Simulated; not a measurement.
# LaMg: all-electron results

```
La Mg
1.0
     3.96500    0.00000    0.00000
     0.00000    3.96500    0.00000
     0.00000    0.00000    3.96500
La Mg
1 1
Direct
  0.50000 0.50000 0.50000
  0.00000 0.00000 0.00000
```

Atoms are numbered in the order listed.

The cell is COD entry 9008820, as deposited and not checked against the literature; nothing was relaxed.

No spin–orbit coupling, which matters for the heavy atoms here.

All numbers are computed: DFT, PBE, all-electron LAPW, scalar-relativistic; DFT, PBE, PAW with the program's default frozen-core files, scalar-relativistic.

For LAPW: a Γ-centred 10×10×10 k mesh, Fermi–Dirac smearing of 0.08 eV, basis error target 0.25 meV/atom, no spin polarisation. PAW takes a cutoff of 420 eV at this cell. The runs share mesh, smearing and spin set-up. Values come from LAPW unless marked.

| Item | Value |
| --- | --- |
| Löwdin charges (with 0.25 e of the cell spilling out of the atomic basis, so their sizes and signs hang on that basis) | La1 -0.78, Mg2 1.03 e |
| Volume per atom | 31.17 Å³ |
| Pressure at this cell | 0.07 GPa |

Q: Give the computed value. Density of states at the Fermi level (0.2 eV bin).

A: 2.29 states/eV per cell.

Q: Bader charges (from the PAW run): what does the calculation give?

A: La1 +0.44, Mg2 -0.44 e.

Q: Predict this quantity. Band gap.

A: none: with an odd electron count and no spin polarisation the bands can't all be full, a metal in this set-up (spin order or a larger cell could open a gap).

Run times: of two timed runs behind this (inputs of 2 atoms), the shorter needed 13 s of wall time and the longer 16 s, on one thread of AMD EPYC 7B13 (Zen 3). Launch command: `dft run input.yaml --threads 1 --pin off --max-ram 2048MiB --backend cpu --events-out ev --progress --plain --runs-dir out`. The hosts were shared with other jobs. The program was a development build.
